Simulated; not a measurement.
The following input was run with an electronic-structure code.

```yaml
crystal:
  lattice:
    - [3.6688674, -0.21132, -0.21132]
    - [-0.21132, 3.6688674, -0.21132]
    - [-0.21132, -0.21132, 3.6688674]
  atoms:
    - { symbol: Li, position: [0.5, 0.5, 0.5] }
    - { symbol: Pb, position: [0.0, 0.0, 0.0] }
basis:
  ecutwfc: 420
kpoints:
  mp_grid: { grid: [12, 12, 12] }
hamiltonian:
  xc: pbe
scf:
  occupations: { method: gaussian, width: 0.1 }
output:
  forces: true
  stress: true
  eigenvalues: true
```

Run as
```bash
dft run input.yaml --threads 1 --pin off --max-ram 1331MiB --backend cpu --events-out ev --progress --plain --runs-dir out
```

All numbers below come from DFT PBE, scalar-relativistic, plane waves, PAW.

Abridged output (iterations and final results):

```
SCF iter   1: F=—  HF=-12111.521986 eV  |F-HF|=—  |Δ(HF+E_count)|=         —  Δρ=6.61e-4  dr2=2.11e-4  ethr=1.77e-3  ⟨swp⟩=5.9  Hψ=14037  notcnv=0
SCF iter   2: F=—  HF=-12111.521300 eV  |F-HF|=—  |Δ(HF+E_count)|=   6.85e-4  Δρ=5.36e-4  dr2=2.86e-4  ethr=1.24e-6  ⟨swp⟩=2.3  Hψ=5344  notcnv=0
SCF iter   3: F=—  HF=-12111.521246 eV  |F-HF|=—  |Δ(HF+E_count)|=   5.46e-5  Δρ=1.97e-4  dr2=2.66e-5  ethr=1.24e-6  ⟨swp⟩=3.0  Hψ=3810  notcnv=0
SCF iter   4: F=—  HF=-12111.521262 eV  |F-HF|=—  |Δ(HF+E_count)|=   1.61e-5  Δρ=7.12e-5  dr2=2.33e-6  ethr=1.56e-7  ⟨swp⟩=1.9  Hψ=2669  notcnv=0
SCF iter   5: F=—  HF=-12111.521264 eV  |F-HF|=—  |Δ(HF+E_count)|=   1.92e-6  Δρ=3.02e-5  dr2=6.53e-7  ethr=1.37e-8  ⟨swp⟩=1.9  Hψ=2695  notcnv=0
SCF iter   6: F=-12111.521263 eV  HF=-12111.521264 eV  |F-HF|=7.52e-8  |Δ(HF+E_count)|=   1.08e-7  Δρ=9.09e-6  dr2=8.10e-8  ethr=5.88e-10  ⟨swp⟩=5.0  Hψ=11979  notcnv=0
SCF 1 converged in 6 iterations: F = -12111.521263 eV  dr2 = 8.10e-8
SCF converged after 6 iterations
Free energy (F): -12111.521263 eV
Harris-Foulkes:  -12111.521264 eV  (|F-HF|=7.52e-8)
Internal energy: -12111.517209 eV  (E = F + TS)
E sigma→0 (E₀):  -12111.519236 eV
Entropy (-TS):   -0.004054 eV (-2.027 meV/atom)
Fermi energy:    7.048914 eV
--- Per-component energies (eV) ---
  E_band       = -160.828212
  E_kinetic    = 310.607359
  E_local      = -1313.993304  (includes V_loc(G=0)·N_el)
  E_nonlocal   = 316.153848
  E_hartree    = 510.617990
  E_xc         = -230.681808
  E_vxc        = -145.349394  (∫ρ·V_xc dr)
  E_paw        = -10427.734198  (= ΣΔE_a)
  E_vpaw       = -349.472531  (= ΣTr[D̂ρ^β])
  E_aug_tail   = 0.000057  (compensation charges beyond the density's cutoff)
  E_ewald      = -1276.487154
  E_smearing   = -0.004054  (= −TS)
--- Forces (eV/Å), atoms counted from 1 ---
  atom   1  Li     0.00000000     0.00000000     0.00000000
  atom   2  Pb     0.00000000     0.00000000     0.00000000
--- Stress (GPa, compression-positive) ---
       -1.153921       2.223829       2.223829
        2.223829      -1.153921       2.223829
        2.223829       2.223829      -1.153921
  P = ⅓ Tr σ = -1.1539 GPa (-11.539 kbar)
--- Band table (eV; the first three rows and the last of 189) ---
  k-point 0: bands = ["-39.5392", "-9.7081", "-9.7081", "-9.5686", "-9.5416", "-9.5416", "-2.8768", "8.5222", "9.8578", "9.8578", "11.8356", "13.4951", "13.4951"]
  k-point 1: bands = ["-39.5391", "-9.7076", "-9.6979", "-9.5708", "-9.5446", "-9.5426", "-2.8156", "8.2175", "9.4349", "9.9222", "12.0843", "13.5728", "14.2084"]
  k-point 2: bands = ["-39.5390", "-9.7065", "-9.6705", "-9.5777", "-9.5527", "-9.5445", "-2.6366", "7.1025", "9.3816", "10.1101", "12.2612", "13.8059", "15.8495"]
  k-point 188: bands = ["-39.5372", "-9.6631", "-9.6587", "-9.6587", "-9.4562", "-9.4562", "0.8645", "6.3270", "6.3270", "7.2896", "9.2729", "9.2729", "11.0660"]
```

The run converged.

Spin–orbit coupling is left out, which can shift energies with elements as heavy as these.

Cost: the PBE single point behind this (2 atoms in its input) took 13 s of wall time on one thread (processor not recorded). The program was a development build.
